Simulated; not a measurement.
**MoIr: course of a relaxation**

The calculation used DFT PBE, scalar-relativistic, plane waves, PAW. (420 eV cutoff, 14×14×12 k-mesh, Gaussian smearing of 0.10 eV, no spin polarisation)

What was changed in NbIr: Nb → Mo on all its sites, cell and atoms relaxed.

Spin–orbit coupling is left out, which can shift energies with elements as heavy as these.

Input:

```yaml
crystal:
  lattice:
    - [2.8086497768, 0.0, 0.0]
    - [0.0, 2.8086497768, 0.0]
    - [0.0, 0.0, 3.8017796753]
  atoms:
    - { symbol: Mo, position: [0.5, 0.5, 0.5] }
    - { symbol: Ir, position: [0.0, 0.0, 0.0] }
basis:
  ecutwfc: 420
kpoints:
  mp_grid: { grid: [14, 14, 12] }
hamiltonian:
  xc: pbe
scf:
  occupations: { method: gaussian, width: 0.1 }
output:
  forces: true
  stress: true
  eigenvalues: true
relax:
  adjacent_minimum: "off"
  f_tol: 0.01
  max_steps: 60
  cell: { stress_tol: 0.1 }
```

F is the free energy. Steps run on the plane waves of an earlier cell, but the last one, and at times one on the way, on a freshly chosen basis, so a repeated geometry can differ a little in energy.

Steps:

| step | F − F(1) (eV) | largest force component (eV/Å) | V (Å³/atom) | P (GPa) |
| --- | --- | --- | --- | --- |
| 1 | 0.0000 | 0.000 | 14.995 | 0.08 |
| 2 | -0.0322 | 0.000 | 14.946 | 0.56 |
| 3 | -0.0442 | 0.000 | 14.994 | -0.40 |
| 4 | -0.0444 | 0.000 | 14.970 | 0.11 |
| 5 | -0.0444 | 0.000 | 14.975 | 0.00 |
| 6 | -0.0443 | 0.000 | 14.975 | 0.00 |

Relaxed structure:

```
CELL_PARAMETERS angstrom
2.76345 0.00000 0.00000
0.00000 2.76345 0.00000
0.00000 0.00000 3.92185
ATOMIC_POSITIONS crystal
Mo 0.50000 0.50000 0.50000
Ir 0.00000 0.00000 0.00000
```

The structure is tetragonal, space group P4/mmm (No. 123). The conventional cell has a = 2.763 Å, b = 2.763 Å, c = 3.922 Å, α = 90.00°, β = 90.00°, γ = 90.00°. Around Mo (site symmetry 4/mmm) lie 4 Mo at 2.76 Å and 8 Ir at 2.77 Å. Around Ir (site symmetry 4/mmm) lie 4 Ir at 2.76 Å and 8 Mo at 2.77 Å.

The run converged. The run took roughly 40 core-seconds.